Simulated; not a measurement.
**MgTe: the effect of functional**

MgTe:

```xyz
4
Lattice="4.2143 0.0000 0.0000 -2.1071 3.6497 0.0000 0.0000 0.0000 6.8621" Properties=species:S:1:pos:R:3 pbc="T T T"
Te    2.1071    1.2166    5.1466
Te    0.0000    2.4331    1.7155
Mg    0.0000    0.0000    0.0000
Mg    0.0000    0.0000    3.4311
```

The cell comes from a database or a generator and needn't be the stable form of this composition.

Alike in all runs:

```yaml
Program: an electronic-structure code
Task: band structure
Potentials_or_basis: all-electron LAPW, scalar-relativistic
Cutoff: 152 eV (chosen from the basis error)
Basis_error_allowed: 0.002 eV/atom
k_mesh: 7 × 7 × 4
Occupations: fermi-dirac, width 0.05 eV
Spin: no spin polarisation
```

| functional | gap on the mesh (eV) | pressure (GPa) |
| --- | --- | --- |
| PBE | 1.06 | 0.5 |
| LDA | 0.98 | -2.6 |
| PBEsol | 1.05 | -1.1 |
| r2SCAN | ? | ? |

**Question.** What does the run with functional r2SCAN give?

**Answer.** gap on the mesh 1.61 eV; pressure -0.1 GPa.

Caveats: spin-orbit coupling is left out, which moves the levels of the heavy elements; the mesh misses the band edges, which the band path finds closer together.

Wall time of the runs with 4 atoms in the input: PBEsol band structure, 11 s; LDA band structure, 13 s; r2SCAN band structure, 15 s; PBE band structure, 15 s. They ran on 2 threads of Intel Xeon at 2.7 GHz. The times give a sense of scale, and aren't a controlled comparison. The hosts were shared, and the program was a development build.
